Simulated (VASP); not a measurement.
# CeH2 (Fm-3m) in VASP: a series of runs, part 8 of 9

VASP 6.6.1.

### 80 Equation of state, PBE, collinear spin, ferromagnetic start, 14.12 Å³/atom

INCAR

```
PREC = Accurate
ENCUT = 400
EDIFF = 1E-6
ISMEAR = 0
SIGMA = 0.05
LREAL = False
LASPH = True
NELM = 100
ALGO = Normal
ISIF = 2
LWAVE = False
LCHARG = False
ISPIN = 2
MAGMOM = 1 0 0
LORBIT = 11
LMAXMIX = 6
GGA = PE
ADDGRID = False
```

KPOINTS

```
regular mesh
0
Gamma
  6 6 6
```

POSCAR

```
CeH2
1.0
    0.0000000000      2.7667657464      2.7667657464
    2.7667657464      0.0000000000      2.7667657464
    2.7667657464      2.7667657464      0.0000000000
Ce H
1 2
Direct
    0.0000000000      0.0000000000      0.0000000000
    0.7500000000      0.7500000000      0.7500000000
    0.2500000000      0.2500000000      0.2500000000
```

Started as:

```sh
cat potpaw_PBE.64/Ce/POTCAR potpaw_PBE.64/H/POTCAR > POTCAR
mpirun -np 1 vasp_std > vasp.out
```

Run time: 14 s. Hardware: 1 thread of Intel Xeon 6975P-C (Granite Rapids), shared host; peak memory 0.18 GiB.

These settings aren't checked as converged: the numbers below hold their error.

Results:

```yaml
Free_energy: -14.2198 eV
Pressure: -2.5 GPa
Band_gap_on_the_k_mesh: none (metal or under the smearing width)
Net_moment: 1.03 μB per cell
Site_moments: Ce +0.87; H -0.01 μB
Valence_electrons_inside_the_program's_atomic_spheres: Ce 9.53; H 0.55
```

Caveat: the magnetic or orbital state may not be the lowest; spin-orbit coupling is left out, which moves the levels of the heavy elements; without U or exact exchange the f levels are misplaced, which can close gaps and shift moments and volumes.

### 81 Equation of state, PBE, collinear spin, ferromagnetic start, 14.99 Å³/atom

INCAR is that of step 80.

KPOINTS is that of step 80.

POSCAR

```
CeH2
1.0
    0.0000000000      2.8226750672      2.8226750672
    2.8226750672      0.0000000000      2.8226750672
    2.8226750672      2.8226750672      0.0000000000
Ce H
1 2
Direct
    0.0000000000      0.0000000000      0.0000000000
    0.7500000000      0.7500000000      0.7500000000
    0.2500000000      0.2500000000      0.2500000000
```

Potentials or basis: VASP PAW PBE potentials, release 64 (Ce, H).

Started as:

```sh
cat potpaw_PBE.64/Ce/POTCAR potpaw_PBE.64/H/POTCAR > POTCAR
mpirun -np 1 vasp_std > vasp.out
```

Wall time 14 s (1 thread of Intel Xeon 6975P-C (Granite Rapids), shared host); peak memory 0.18 GiB.

The run converged, but some of its settings lie outside the range that counts as converged, so its numbers aren't taken as properties of the crystal.

What came out:

| Quantity | Value |
| --- | --- |
| Free energy | -14.1626 eV |
| Pressure | -5.6 GPa |
| Band gap on the k mesh | none (metal or under the smearing width) |
| Net moment | 1.03 μB per cell |
| Site moments | Ce +0.89; H -0.01 μB |
| Valence electrons inside the program's atomic spheres | Ce 9.49; H 0.54 |

Caveat: the magnetic or orbital state may not be the lowest; spin-orbit coupling is left out, which moves the levels of the heavy elements; without U or exact exchange the f levels are misplaced, which can close gaps and shift moments and volumes.

### 82 Equation of state, PBE, collinear spin, ferromagnetic start, 14.12 Å³/atom

INCAR, as its differences from that of step 81:

```diff
@@ -1,3 +1,3 @@
 PREC = Accurate
-ENCUT = 400
+ENCUT = 900
 EDIFF = 1E-6
```

KPOINTS

```
regular mesh
0
Gamma
  4 4 4
```

POSCAR

```
CeH2
1.0
    0.0000000000      2.7667657464      2.7667657464
    2.7667657464      0.0000000000      2.7667657464
    2.7667657464      2.7667657464      0.0000000000
Ce H
1 2
Direct
    0.0000000000      0.0000000000      0.0000000000
    0.7500000000      0.7500000000      0.7500000000
    0.2500000000      0.2500000000      0.2500000000
```

Started as:

```sh
cat potpaw_PBE.64/Ce/POTCAR potpaw_PBE.64/H/POTCAR > POTCAR
mpirun -np 1 vasp_std > vasp.out
```

It took 24 s on 1 thread of Intel Xeon 6975P-C (Granite Rapids), shared host; peak memory 0.3 GiB.

These settings aren't checked as converged: the numbers below hold their error.

Results:

```
Free energy                                           : -14.2228 eV
Pressure                                              : -1.9 GPa
Band gap on the k mesh                                : none (metal or under the smearing width)
Net moment                                            : 0.97 μB per cell
Site moments                                          : Ce +0.84; H -0.01 μB
Valence electrons inside the program's atomic spheres : Ce 9.54; H 0.55
```

Caveat: the k mesh is coarse (spacing up to 0.49 Å⁻¹), so the values aren't converged; the magnetic or orbital state may not be the lowest; spin-orbit coupling is left out, which moves the levels of the heavy elements; without U or exact exchange the f levels are misplaced, which can close gaps and shift moments and volumes.

### 83 Equation of state, PBE, collinear spin, ferromagnetic start, 14.99 Å³/atom

INCAR is that of step 82.

KPOINTS is that of step 82.

POSCAR

```
CeH2
1.0
    0.0000000000      2.8226750672      2.8226750672
    2.8226750672      0.0000000000      2.8226750672
    2.8226750672      2.8226750672      0.0000000000
Ce H
1 2
Direct
    0.0000000000      0.0000000000      0.0000000000
    0.7500000000      0.7500000000      0.7500000000
    0.2500000000      0.2500000000      0.2500000000
```

Started as:

```sh
cat potpaw_PBE.64/Ce/POTCAR potpaw_PBE.64/H/POTCAR > POTCAR
mpirun -np 1 vasp_std > vasp.out
```

Wall time 25 s (1 thread of Intel Xeon 6975P-C (Granite Rapids), shared host); peak memory 0.3 GiB.

These settings aren't checked as converged: the numbers below hold their error.

Results:

- Free energy: -14.1643 eV
- Pressure: -5.1 GPa
- Band gap on the k mesh: none (metal or under the smearing width)
- Net moment: 0.97 μB per cell
- Site moments: Ce +0.86; H -0.01 μB
- Valence electrons inside the program's atomic spheres: Ce 9.51; H 0.54

Caveat: the k mesh is coarse (spacing up to 0.48 Å⁻¹), so the values aren't converged; the magnetic or orbital state may not be the lowest; spin-orbit coupling is left out, which moves the levels of the heavy elements; without U or exact exchange the f levels are misplaced, which can close gaps and shift moments and volumes.

### 84 Equation of state, PBE, collinear spin, ferromagnetic start, 14.12 Å³/atom

INCAR, as its differences from that of step 83:

```diff
@@ -1,3 +1,3 @@
 PREC = Accurate
-ENCUT = 900
+ENCUT = 450
 EDIFF = 1E-6
```

KPOINTS

```
regular mesh
0
Gamma
  6 6 6
```

POSCAR

```
CeH2
1.0
    0.0000000000      2.7667657464      2.7667657464
    2.7667657464      0.0000000000      2.7667657464
    2.7667657464      2.7667657464      0.0000000000
Ce H
1 2
Direct
    0.0000000000      0.0000000000      0.0000000000
    0.7500000000      0.7500000000      0.7500000000
    0.2500000000      0.2500000000      0.2500000000
```

Potentials or basis: VASP PAW PBE potentials, release 64 (Ce, H).

Started as:

```sh
cat potpaw_PBE.64/Ce/POTCAR potpaw_PBE.64/H/POTCAR > POTCAR
mpirun -np 1 vasp_std > vasp.out
```

Run time: 15 s. Hardware: 1 thread of Intel Xeon 6975P-C (Granite Rapids), shared host; peak memory 0.18 GiB.

These settings aren't checked as converged: the numbers below hold their error.

Results:

| Item | Value |
| --- | --- |
| Free energy | -14.2205 eV |
| Pressure | -2.4 GPa |
| Band gap on the k mesh | none (metal or under the smearing width) |
| Net moment | 1.03 μB per cell |
| Site moments | Ce +0.87; H -0.01 μB |
| Valence electrons inside the program's atomic spheres | Ce 9.54; H 0.55 |

Caveat: the magnetic or orbital state may not be the lowest; spin-orbit coupling is left out, which moves the levels of the heavy elements; without U or exact exchange the f levels are misplaced, which can close gaps and shift moments and volumes.

### 85 Equation of state, PBE, collinear spin, ferromagnetic start, 14.99 Å³/atom

INCAR is that of step 84.

KPOINTS is that of step 84.

POSCAR

```
CeH2
1.0
    0.0000000000      2.8226750672      2.8226750672
    2.8226750672      0.0000000000      2.8226750672
    2.8226750672      2.8226750672      0.0000000000
Ce H
1 2
Direct
    0.0000000000      0.0000000000      0.0000000000
    0.7500000000      0.7500000000      0.7500000000
    0.2500000000      0.2500000000      0.2500000000
```

Started as:

```sh
cat potpaw_PBE.64/Ce/POTCAR potpaw_PBE.64/H/POTCAR > POTCAR
mpirun -np 1 vasp_std > vasp.out
```

Wall time 15 s (1 thread of Intel Xeon 6975P-C (Granite Rapids), shared host); peak memory 0.18 GiB.

The run converged, but some of its settings lie outside the range that counts as converged, so its numbers aren't taken as properties of the crystal.

Results:

- Free energy: -14.1634 eV
- Pressure: -5.4 GPa
- Band gap on the k mesh: none (metal or under the smearing width)
- Net moment: 1.03 μB per cell
- Site moments: Ce +0.89; H -0.01 μB
- Valence electrons inside the program's atomic spheres: Ce 9.50; H 0.54

Caveat: the magnetic or orbital state may not be the lowest; spin-orbit coupling is left out, which moves the levels of the heavy elements; without U or exact exchange the f levels are misplaced, which can close gaps and shift moments and volumes.

### 86 Equation of state, PBE, collinear spin, ferromagnetic start, 14.12 Å³/atom

INCAR, as its differences from that of step 85:

```diff
@@ -3,3 +3,3 @@
 EDIFF = 1E-6
-ISMEAR = 0
+ISMEAR = -5
 SIGMA = 0.05
```

KPOINTS is that of step 85.

POSCAR

```
CeH2
1.0
    0.0000000000      2.7667657464      2.7667657464
    2.7667657464      0.0000000000      2.7667657464
    2.7667657464      2.7667657464      0.0000000000
Ce H
1 2
Direct
    0.0000000000      0.0000000000      0.0000000000
    0.7500000000      0.7500000000      0.7500000000
    0.2500000000      0.2500000000      0.2500000000
```

Started as:

```sh
cat potpaw_PBE.64/Ce/POTCAR potpaw_PBE.64/H/POTCAR > POTCAR
mpirun -np 1 vasp_std > vasp.out
```

It took 15 s on 1 thread of Intel Xeon 6975P-C (Granite Rapids), shared host; peak memory 0.18 GiB.

These settings aren't checked as converged: the numbers below hold their error.

Results:

- Free energy: -14.2107 eV
- Pressure: -3.1 GPa
- Band gap on the k mesh: none (metal or under the smearing width)
- Net moment: 0.79 μB per cell
- Site moments: Ce +0.71; H -0.00 μB
- Valence electrons inside the program's atomic spheres: Ce 9.52; H 0.55

Caveat: the magnetic or orbital state may not be the lowest; spin-orbit coupling is left out, which moves the levels of the heavy elements; without U or exact exchange the f levels are misplaced, which can close gaps and shift moments and volumes; tetrahedron occupations give inexact forces and stress in metals.

### 87 Equation of state, PBE, collinear spin, ferromagnetic start, 14.99 Å³/atom

INCAR is that of step 86.

KPOINTS is that of step 86.

POSCAR

```
CeH2
1.0
    0.0000000000      2.8226750672      2.8226750672
    2.8226750672      0.0000000000      2.8226750672
    2.8226750672      2.8226750672      0.0000000000
Ce H
1 2
Direct
    0.0000000000      0.0000000000      0.0000000000
    0.7500000000      0.7500000000      0.7500000000
    0.2500000000      0.2500000000      0.2500000000
```

Potentials or basis: VASP PAW PBE potentials, release 64 (Ce, H).

Started as:

```sh
cat potpaw_PBE.64/Ce/POTCAR potpaw_PBE.64/H/POTCAR > POTCAR
mpirun -np 1 vasp_std > vasp.out
```

It took 18 s on 1 thread of Intel Xeon 6975P-C (Granite Rapids), shared host; peak memory 0.18 GiB.

The run converged, but some of its settings lie outside the range that counts as converged, so its numbers aren't taken as properties of the crystal.

What came out:

* Free energy: -14.1489 eV
* Pressure: -5.7 GPa
* Band gap on the k mesh: none (metal or under the smearing width)
* Net moment: 0.96 μB per cell
* Site moments: Ce +0.84; H -0.01 μB
* Valence electrons inside the program's atomic spheres: Ce 9.49; H 0.54

Caveat: the magnetic or orbital state may not be the lowest; spin-orbit coupling is left out, which moves the levels of the heavy elements; without U or exact exchange the f levels are misplaced, which can close gaps and shift moments and volumes; tetrahedron occupations give inexact forces and stress in metals.

### 88 Equation of state, PBE, collinear spin, ferromagnetic start, 14.12 Å³/atom

INCAR, as its differences from that of step 87:

```diff
@@ -1,5 +1,5 @@
 PREC = Accurate
-ENCUT = 450
+ENCUT = 550
 EDIFF = 1E-6
-ISMEAR = -5
+ISMEAR = 0
 SIGMA = 0.05
```

KPOINTS is that of step 87.

POSCAR

```
CeH2
1.0
    0.0000000000      2.7667657464      2.7667657464
    2.7667657464      0.0000000000      2.7667657464
    2.7667657464      2.7667657464      0.0000000000
Ce H
1 2
Direct
    0.0000000000      0.0000000000      0.0000000000
    0.7500000000      0.7500000000      0.7500000000
    0.2500000000      0.2500000000      0.2500000000
```

Started as:

```sh
cat potpaw_PBE.64/Ce/POTCAR potpaw_PBE.64/H/POTCAR > POTCAR
mpirun -np 1 vasp_std > vasp.out
```

It took 18 s on 1 thread of Intel Xeon 6975P-C (Granite Rapids), shared host; peak memory 0.2 GiB.

The run converged, but some of its settings lie outside the range that counts as converged, so its numbers aren't taken as properties of the crystal.

What came out:

```
Free energy                                           : -14.2229 eV
Pressure                                              : -2.0 GPa
Band gap on the k mesh                                : none (metal or under the smearing width)
Net moment                                            : 1.03 μB per cell
Site moments                                          : Ce +0.87; H -0.01 μB
Valence electrons inside the program's atomic spheres : Ce 9.54; H 0.55
```

Caveat: the magnetic or orbital state may not be the lowest; spin-orbit coupling is left out, which moves the levels of the heavy elements; without U or exact exchange the f levels are misplaced, which can close gaps and shift moments and volumes.

### 89 Equation of state, PBE, collinear spin, ferromagnetic start, 14.99 Å³/atom

INCAR is that of step 88.

KPOINTS is that of step 88.

POSCAR

```
CeH2
1.0
    0.0000000000      2.8226750672      2.8226750672
    2.8226750672      0.0000000000      2.8226750672
    2.8226750672      2.8226750672      0.0000000000
Ce H
1 2
Direct
    0.0000000000      0.0000000000      0.0000000000
    0.7500000000      0.7500000000      0.7500000000
    0.2500000000      0.2500000000      0.2500000000
```

Started as:

```sh
cat potpaw_PBE.64/Ce/POTCAR potpaw_PBE.64/H/POTCAR > POTCAR
mpirun -np 1 vasp_std > vasp.out
```

Wall time 16 s (1 thread of Intel Xeon 6975P-C (Granite Rapids), shared host); peak memory 0.21 GiB.

The run converged, but some of its settings lie outside the range that counts as converged, so its numbers aren't taken as properties of the crystal.

Results:

| Quantity | Value |
| --- | --- |
| Free energy | -14.1656 eV |
| Pressure | -5.0 GPa |
| Band gap on the k mesh | none (metal or under the smearing width) |
| Net moment | 1.03 μB per cell |
| Site moments | Ce +0.89; H -0.01 μB |
| Valence electrons inside the program's atomic spheres | Ce 9.51; H 0.54 |

Caveat: the magnetic or orbital state may not be the lowest; spin-orbit coupling is left out, which moves the levels of the heavy elements; without U or exact exchange the f levels are misplaced, which can close gaps and shift moments and volumes.

### 90 Equation of state, PBE, collinear spin, ferromagnetic start, 14.12 Å³/atom

INCAR, as its differences from that of step 89:

```diff
@@ -1,2 +1,2 @@
-PREC = Accurate
+PREC = Low
 ENCUT = 550
```

KPOINTS is that of step 89.

POSCAR

```
CeH2
1.0
    0.0000000000      2.7667657464      2.7667657464
    2.7667657464      0.0000000000      2.7667657464
    2.7667657464      2.7667657464      0.0000000000
Ce H
1 2
Direct
    0.0000000000      0.0000000000      0.0000000000
    0.7500000000      0.7500000000      0.7500000000
    0.2500000000      0.2500000000      0.2500000000
```

Potentials or basis: VASP PAW PBE potentials, release 64 (Ce, H).

Started as:

```sh
cat potpaw_PBE.64/Ce/POTCAR potpaw_PBE.64/H/POTCAR > POTCAR
mpirun -np 1 vasp_std > vasp.out
```

It took 8.8 s on 1 thread of Intel Xeon 6975P-C (Granite Rapids), shared host; peak memory 0.13 GiB.

The run converged, but some of its settings lie outside the range that counts as converged, so its numbers aren't taken as properties of the crystal.

Results:

```
Free energy                                           : -14.2231 eV
Pressure                                              : -2.0 GPa
Band gap on the k mesh                                : none (metal or under the smearing width)
Net moment                                            : 1.03 μB per cell
Site moments                                          : Ce +0.87; H -0.01 μB
Valence electrons inside the program's atomic spheres : Ce 9.54; H 0.55
```

Caveat: the magnetic or orbital state may not be the lowest; spin-orbit coupling is left out, which moves the levels of the heavy elements; without U or exact exchange the f levels are misplaced, which can close gaps and shift moments and volumes.

### 91 Equation of state, PBE, collinear spin, ferromagnetic start, 14.99 Å³/atom

INCAR is that of step 90.

KPOINTS is that of step 90.

POSCAR

```
CeH2
1.0
    0.0000000000      2.8226750672      2.8226750672
    2.8226750672      0.0000000000      2.8226750672
    2.8226750672      2.8226750672      0.0000000000
Ce H
1 2
Direct
    0.0000000000      0.0000000000      0.0000000000
    0.7500000000      0.7500000000      0.7500000000
    0.2500000000      0.2500000000      0.2500000000
```

Started as:

```sh
cat potpaw_PBE.64/Ce/POTCAR potpaw_PBE.64/H/POTCAR > POTCAR
mpirun -np 1 vasp_std > vasp.out
```

Wall time 9.4 s (1 thread of Intel Xeon 6975P-C (Granite Rapids), shared host); peak memory 0.13 GiB.

The run converged, but some of its settings lie outside the range that counts as converged, so its numbers aren't taken as properties of the crystal.

Results:

```yaml
Free_energy: -14.1656 eV
Pressure: -5.0 GPa
Band_gap_on_the_k_mesh: none (metal or under the smearing width)
Net_moment: 1.03 μB per cell
Site_moments: Ce +0.89; H -0.01 μB
Valence_electrons_inside_the_program's_atomic_spheres: Ce 9.51; H 0.54
```

Caveat: the magnetic or orbital state may not be the lowest; spin-orbit coupling is left out, which moves the levels of the heavy elements; without U or exact exchange the f levels are misplaced, which can close gaps and shift moments and volumes.

### 92 Equation of state, PBE, collinear spin, ferromagnetic start, 14.12 Å³/atom

INCAR, as its differences from that of step 91:

```diff
@@ -1,2 +1,2 @@
-PREC = Low
+PREC = Normal
 ENCUT = 550
```

KPOINTS is that of step 91.

POSCAR

```
CeH2
1.0
    0.0000000000      2.7667657464      2.7667657464
    2.7667657464      0.0000000000      2.7667657464
    2.7667657464      2.7667657464      0.0000000000
Ce H
1 2
Direct
    0.0000000000      0.0000000000      0.0000000000
    0.7500000000      0.7500000000      0.7500000000
    0.2500000000      0.2500000000      0.2500000000
```

Started as:

```sh
cat potpaw_PBE.64/Ce/POTCAR potpaw_PBE.64/H/POTCAR > POTCAR
mpirun -np 1 vasp_std > vasp.out
```

It took 9.9 s on 1 thread of Intel Xeon 6975P-C (Granite Rapids), shared host; peak memory 0.16 GiB.

The run converged, but some of its settings lie outside the range that counts as converged, so its numbers aren't taken as properties of the crystal.

Results:

| Property | Result |
| --- | --- |
| Free energy | -14.2229 eV |
| Pressure | -2.0 GPa |
| Band gap on the k mesh | none (metal or under the smearing width) |
| Net moment | 1.03 μB per cell |
| Site moments | Ce +0.87; H -0.01 μB |
| Valence electrons inside the program's atomic spheres | Ce 9.54; H 0.55 |

Caveat: the magnetic or orbital state may not be the lowest; spin-orbit coupling is left out, which moves the levels of the heavy elements; without U or exact exchange the f levels are misplaced, which can close gaps and shift moments and volumes.

(Continued in part 9 of 9.)
